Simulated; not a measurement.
# LiH: the cell at several levels of theory

Aim: relax the known phase of LiH (Fm-3m) with 2 atoms a cell with PBE, r2SCAN, PBEsol, LDA and HSE06 and see how far the functionals disagree on the cell.

The runs shown are made with an electronic-structure code. PAW datasets, plane waves, zero pressure. Calculated at 0 K for a non-magnetic cell.

## Step 1: The system as given

It is cubic, Fm-3m (No. 225); conventional cell a = 4.074 Å, 8.45 Å³ an atom. Around Li lie 6 H at 2.04 Å; around H lie 6 Li at 2.04 Å.

Structure file:

Space group Fm-3m (No. 225). a = 4.074 Å, b = 4.074 Å, c = 4.074 Å, α = 90.00°, β = 90.00°, γ = 90.00°
| atom | site | symmetry | x | y | z |
| --- | --- | --- | --- | --- | --- |
| Li | 4a | m-3m | 0.0000 | 0.0000 | 0.0000 |
| H | 4b | m-3m | 0.5000 | 0.0000 | 0.0000 |

## Step 2: PBE: cell and atoms

input.yaml

```yaml
crystal:
  lattice:
    - [0.0, 2.03675, 2.03675]
    - [2.03675, 0.0, 2.03675]
    - [2.03675, 2.03675, 0.0]
  atoms:
    - { symbol: Li, position: [0.0, 0.0, 0.0] }
    - { symbol: H, position: [0.5, 0.5, 0.5] }
kpoints:
  mp_grid: { grid: [10, 10, 10] }
hamiltonian:
  xc: pbe
scf:
  occupations: { method: fermi_dirac, width: 0.02 }
relax:
  f_tol: 0.005
  cell: {}
```

On the command line:

```bash
dft run input.yaml --threads 1 --pin off --max-ram 2304MiB --backend cpu --events-out ev --progress --plain --runs-dir out
```

The runs that follow: r2SCAN: cell and atoms; Relaxation with PBEsol; Relaxing with LDA; HSE06: cell and atoms.

Before running it: what results should come out? Wanted: for each run, a; volume; space group; SCF geometries.

As calculated:

```
 level  a (Å)  volume (Å³/atom)  space group  SCF geometries
   PBE  4.007             8.041        Fm-3m               4
r2SCAN  4.007             8.041        Fm-3m               2
PBEsol  3.980             7.881        Fm-3m               4
   LDA  3.910             7.472        Fm-3m               5
 HSE06  3.989             7.932        Fm-3m               4
```

What this shows: The first relaxation changed the volume by -4.8 % from the start. The volume spreads over 7.6 % between the levels. LDA's volume lies 7.1 % below PBE's. A measured a is 4.083 Å (a printed reference work, textbook); the misses are PBE -1.9 %, r2SCAN -1.9 %, PBEsol -2.5 %, LDA -4.2 %, HSE06 -2.3 %. The calculation is for a static lattice, without the thermal expansion and zero-point motion that a deposited cell holds. The meshes differ: PBE 10×10×10, r2SCAN 10×10×10, PBEsol 10×10×10, LDA 10×10×10, HSE06 6×6×6.

**Sources of the measured values.**

Exciton reflection from bulk crystals cleaved in liquid helium places the 1s maximum at 4950 meV for LiH and 5043 meV for LiD at 2 K [3]. Adding the exciton binding energy, taken from the 1s and 2s peaks with a hydrogen-like series, gives interband gaps of 4992 meV and 5095 meV respectively [3]. The transition is assigned as direct, X₁–X₄ [1]. These gaps include zero-point motion. Because the gap widens on deuteration, a static-lattice gap should lie above both values, and above that of LiH by more than the isotope difference itself.

The binding energies are 42 meV in LiH and 52 meV in LiD [3]. An increase of 10 ± 1 meV from ⁷LiH to ⁷LiD is also reported from reflection and luminescence [1], but it may rest on the same spectra and should not be taken as an independent check.

For ⁶LiH at 78 K the gap is 4980 meV [3]. Both temperature and lithium mass differ from the 2 K measurement on LiH, so the 12 meV decrease is not a pure isotope effect.

Incoherent inelastic neutron scattering on polycrystalline powder at 20.1 K gives a hydrogen Einstein frequency of 109.2 ± 0.9 meV [2]. This is the square root of the second moment of the hydrogen-projected phonon density of states, not the energy of a single mode.

Phonon replicas in low-temperature exciton luminescence are spaced by about 140 meV, close to the LO phonon energy in mid-zone [1].

Less certain is the 103 meV isotope shift reported for the exciton line in both emission and reflection [1]. The 1s maxima above differ by only 93 meV; 103 meV is instead the difference between the derived gaps.

Sources

[1] "Direct observation of the e3ffect of isotope-induced disorder on the exciton binding energy in LiHxD1-x mixed crystals" (2008, arXiv:0807.2130)
[2] "Quantum hydrogen vibrational dynamics in LiH: new neutron measurements and variational Monte Carlo simulations" (2004, arXiv:cond-mat/0403322)
[3] "Isotope dependence of band-gap energy" (2008, arXiv:0807.2152)

A printed reference work, textbook reports, for a bulk crystal of LiH: lattice constant a 4.083 Å.

Wall times with 2 atoms in the input: r2SCAN relaxation, 1.8 s; LDA relaxation, 2.2 s; PBE relaxation, 2.2 s; PBEsol relaxation, 2.4 s; HSE06 relaxation, 21 s. They ran on one thread of Intel Xeon Platinum 8375C (Ice Lake). The times give a sense of scale, and aren't a controlled comparison. The hosts were shared, and the program was a development build.
